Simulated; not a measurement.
# WC: from pressures at one cell to lattice constants

Space group P-6m2 (No. 187). a = 2.901 Å, b = 2.901 Å, c = 2.829 Å, α = 90.00°, β = 90.00°, γ = 120.00°
```csv
atom,site,symmetry,x,y,z
W,1a,-6m2,0.0000,0.0000,0.0000
C,1f,-6m2,0.6667,0.3333,0.5000
```

The runs use the primitive cell with vectors (2.901, 0.000, 0.000), (-1.450, 2.512, 0.000), (0.000, 0.000, 2.829) Å, to which the k mesh refers.

The cell comes from COD entry 2102244, which wasn't checked; take it as a given geometry.

No spin–orbit coupling, which matters for the heavy atoms here.

All-electron LAPW, scalar-relativistic.

Sampling and basis: a Γ-centred 14×14×13 k mesh, Fermi–Dirac smearing of 0.05 eV, basis error target 0.5 meV/atom, no spin polarisation.

With PBE, a Birch–Murnaghan fit over five volumes gives V0 = 10.53 Å³/atom, B0 = 384.6 GPa and B0′ = 4.18. At the listed cell (10.31 Å³/atom) the functionals give these pressures:

```csv
functional,P (GPa)
PBE,8.58
LDA,-7.11
PBEsol,-0.66
r²SCAN,4.42
```

Problem. Taking the stiffness at this cell, B = B0 + B0′P = 420.5 GPa, to hold for all functionals, estimate each one's zero-pressure volume for this shape.

Solution. Murnaghan's form from the cell, V0 = V (1 − B0′P/B)^(−1/B0′), gives LDA 10.14, PBEsol 10.29, r²SCAN 10.42 Å³/atom, against 10.53 for PBE; in length, LDA -1.2 %, PBEsol -0.8 %, r²SCAN -0.4 % from PBE. Each functional's own stiffness differs, by 20 to 30 % at times, and the shifts of volume are uncertain by as much.

Problem. A second PBEsol run at V/V(cell) = 0.96 gives 17.36 GPa. Use both PBEsol points to improve its estimate.

Solution. The mean modulus over that step is −ΔP/Δln V = 441 GPa. A Murnaghan curve with the same B0′ through both points has B0 = 407 GPa and V0 = 10.29 Å³/atom, which confirms the first estimate of 10.29.

Run times: 9 timed runs behind this (inputs of 2 atoms) took 68 s to 1.9 min of wall time each (median 80 s), on one thread (processor not recorded). The program was a development build.
